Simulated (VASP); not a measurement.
# BaO2: band structure with PBEsol

BaO2:

```xyz
3
Lattice="-1.9008 1.9008 3.3893 1.9008 -1.9008 3.3893 1.9008 1.9008 -3.3893" Properties=species:S:1:pos:R:3 pbc="T T T"
Ba    0.0000    0.0000    0.0000
O     0.0000    0.0000    4.1302
O     0.0000    0.0000    2.6484
```

```yaml
Program: VASP 6.6.1
Task: band structure
Functional: PBEsol
Potentials_or_basis: VASP PAW PBE potentials, release 64 (Ba_sv, O)
Cutoff: 520 eV
k_mesh: 10 × 10 × 10
Occupations: fermi-dirac, width 0.05 eV
Spin: no spin polarisation
Further_INCAR_settings: ALGO = Normal; EDIFF = 1e-06
```

```yaml
Pressure: 0.5 GPa
Largest_force: 0.033 eV/Å
Band_gap_on_the_k_mesh: 1.99 eV, direct
Band_gap_along_the_path: 1.99 eV, direct
```

Forces on the atoms (eV/Å):
```
Ba   0.000  0.000  0.000
O    0.000  0.000 -0.033
O    0.000  0.000  0.033
```

Stress tensor (GPa, compression positive):
```
0.39 0.00 0.00
0.00 0.39 0.00
0.00 0.00 0.87
```

Levels at the corners of the path, in eV from the valence-band top:
```
point  band 8  band 9  band 10  band 11  band 12  band 13  band 14  band 15
    Γ   -3.52   -3.52    -1.21    -1.21     3.18     4.47     5.10     7.20
    X   -3.23   -3.15    -2.36    -0.25     4.82     6.30     6.49     7.92
    X   -3.23   -3.15    -2.36    -0.25     4.82     6.30     6.49     7.92
    Y   -4.07   -3.32    -1.61    -0.19     4.69     5.92     6.67     7.32
    Y   -4.07   -3.32    -1.61    -0.19     4.69     5.92     6.67     7.32
    S   -4.48   -4.36    -0.29    -0.17     4.40     4.45     5.58     7.64
    S   -4.48   -4.36    -0.29    -0.17     4.40     4.45     5.58     7.61
    Γ   -3.52   -3.52    -1.21    -1.21     3.18     4.47     5.10     7.19
    Γ   -3.52   -3.52    -1.21    -1.21     3.18     4.47     5.10     7.20
    Z   -3.50   -3.50     0.00     0.00     1.99     4.32     5.80     7.93
    Z   -3.50   -3.50     0.00     0.00     1.99     4.32     5.80     7.93
   S1   -4.48   -4.36    -0.29    -0.17     4.40     4.45     5.58     7.63
   S1   -4.48   -4.36    -0.29    -0.17     4.40     4.45     5.58     7.62
    N   -4.81   -4.66    -0.46    -0.33     3.02     4.88     5.92     7.13
    N   -4.81   -4.66    -0.46    -0.33     3.02     4.88     5.92     7.13
    P   -3.28   -3.28    -1.23    -1.23     3.41     6.45     6.45     6.52
    P   -3.28   -3.28    -1.23    -1.23     3.41     6.45     6.45     6.52
   Y1   -4.07   -3.32    -1.61    -0.19     4.69     5.92     6.67     7.32
   Y1   -4.07   -3.32    -1.61    -0.19     4.69     5.92     6.67     7.32
    Z   -3.50   -3.50     0.00     0.00     1.99     4.32     5.80     7.93
    X   -3.23   -3.15    -2.36    -0.25     4.82     6.30     6.49     7.92
    P   -3.28   -3.28    -1.23    -1.23     3.41     6.45     6.45     6.52
```

Run time: 2 min on 1 thread of Intel(R) Xeon(R) Platinum 8259CL CPU @ 2.50GHz (Skylake/Cascade Lake) (shared host), peak memory 0.25 GiB.

Caveat: the PAW data sets were made with another functional, which shifts forces and pressure a little; spin-orbit coupling is left out, which moves the levels of the heavy elements. Expect the measured gap to be larger: semilocal functionals such as PBEsol lack the derivative discontinuity.
